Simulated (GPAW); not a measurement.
InGaAs2:

```
In As Ga
1.0
     4.22500    0.00000    0.00000
     0.00000    4.22500    0.00000
     0.00000    0.00000    5.96215
In As Ga
1 2 1
Cartesian
  0.0000 0.0000 2.9811
  0.0000 2.1125 1.3804
  2.1125 0.0000 4.5818
  2.1125 2.1125 0.0000
```

The cell comes from a database or a generator and needn't be the stable form of this composition.

- Program: GPAW 26.7.0
- Task: relaxation of cell and atoms
- Functional: PBEsol
- Dispersion: D3(BJ)+ATM
- Potentials or basis: PAW data sets generated in the run's folder for this functional
- Cutoff: 600 eV
- Basis: pw
- k mesh: 6 × 6 × 4
- Occupations: fermi-dirac, width 0.05 eV
- Spin: no spin polarisation

At the start: pressure -4.0 GPa; volume 26.61 Å³/atom.

Q: Where does the relaxation end?

A: Over 6 steps the energy falls by 23.6 meV/atom and the volume is 24.81 Å³/atom (-6.8 %); space group P-4m2 (No. 115, to 0.05 Å).

Step by step:
| step | energy change (eV) | largest force (eV/Å) | pressure (GPa) | volume (Å³) |
| --- | --- | --- | --- | --- |
| 1 | 0.0000 | 0.0466 | -3.99 | 106.43 |
| 2 | -0.0179 | 0.0356 | -3.64 | 105.67 |
| 3 | -0.0934 | 0.0752 | 0.38 | 98.69 |
| 4 | -0.0943 | 0.0532 | -0.04 | 99.31 |
| 5 | -0.0943 | 0.0436 | -0.03 | 99.30 |
| 6 | -0.0945 | 0.0040 | 0.00 | 99.23 |

Final structure:
```
In As Ga
1.0
     4.12462    0.00000    0.00000
     0.00000    4.12462    0.00000
     0.00000    0.00000    5.83277
In As Ga
1 2 1
Direct
  0.00000 0.00000 0.50000
  0.00000 0.50000 0.23150
  0.50000 0.00000 0.76850
  0.50000 0.50000 0.00000
```

Caveat: the real-space grid changes only in steps as the cell moves; pairwise dispersion overbinds metals, which lowers pressure and volume.

Cost: the GPAW run behind this (4 atoms in its input) took 3.4 min of wall time on one thread of AMD EPYC 7R43 (Zen 3). The host was shared with other jobs, which can slow a run.
